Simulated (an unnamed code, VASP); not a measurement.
MgSb: VASP beside the unnamed code

File INCAR:

```
SYSTEM = MgSb
PREC = Accurate
ENCUT = 520
EDIFF = 1E-6
ISMEAR = 0
SIGMA = 0.15
LREAL = .FALSE.
LASPH = .TRUE.
NELM = 100
ALGO = Normal
ISIF = 2
LWAVE = .FALSE.
LCHARG = .FALSE.
GGA = PS
NBANDS = 10
```

Contents of KPOINTS:

```
Automatic mesh
0
G
  15 15 12
  0 0 0
```

Contents of POSCAR:

```
MgSb
1.0
    3.6963710873      0.0000000000      0.0000000000
   -1.8481855437      3.2011512634      0.0000000000
    0.0000000000      0.0000000000      4.2079104400
Mg Sb
1 1
Direct
    0.0000000000      0.0000000000      0.0000000000
    0.6666666667      0.3333333333      0.5000000000
```

Input for the unnamed code:

```yaml
crystal:
  lattice:
    - [3.6963710873, 0.0, 0.0]
    - [-1.8481855437, 3.2011512634, 0.0]
    - [0.0, 0.0, 4.20791044]
  atoms:
    - { symbol: Mg, position: [0.0, 0.0, 0.0] }
    - { symbol: Sb, position: [0.6666666667, 0.3333333333, 0.5] }
basis:
  ecutwfc: 420
kpoints:
  mp_grid: { grid: [15, 15, 12] }
hamiltonian:
  xc: pbesol
scf:
  occupations: { method: gaussian, width: 0.15 }
output:
  forces: true
  stress: true
  eigenvalues: true
```

Change from the starting cell: strain +0.000 along x and y, -0.030 along z, atoms carried along.

Alike in both runs: task single point; functional PBEsol; k mesh 15 × 15 × 12; occupations gaussian, width 0.15 eV; no spin polarisation.

|  | VASP | unnamed code |
| --- | --- | --- |
| version | VASP 6.6.1 | unnamed code |
| potentials or method | VASP PAW PBE potentials, release 64 (Mg, Sb) | scalar-relativistic, plane waves, PAW |
| plane-wave cutoff (eV) | 520 | 420 |
| valence electrons in the cell | 7 | 25 |

|  | VASP | unnamed code | unnamed code less VASP |
| --- | --- | --- | --- |
| gap on the k mesh at the Fermi level (eV) | none | none | - |
| pressure (GPa) | -0.1 | -0.1 | -0.07 |
| largest component of the traceless stress (GPa) | 0.99 | 0.94 | -0.058 |

A gap of «none» marks a metal or a gap that the smearing closes. The functional is the same, so the differences come from potentials, cutoffs and numerics. The two sets of potentials don't hold the same shells in valence.

Caveats: the PAW data sets were made with another functional, which shifts forces and pressure a little (VASP). The runs have no spin-orbit coupling, so splittings on Sb are missing.

Cost of the runs:

- unnamed code: 11 s of wall time on 1 thread (processor not recorded), started by `dft run input.yaml --threads 1 --pin off --max-ram 1228MiB --backend cpu --events-out ev --progress --plain --runs-dir out`.

Each run was timed once on a shared host, so it is rough. A run may also have computed things that aren't shown. The unnamed code was a development build.
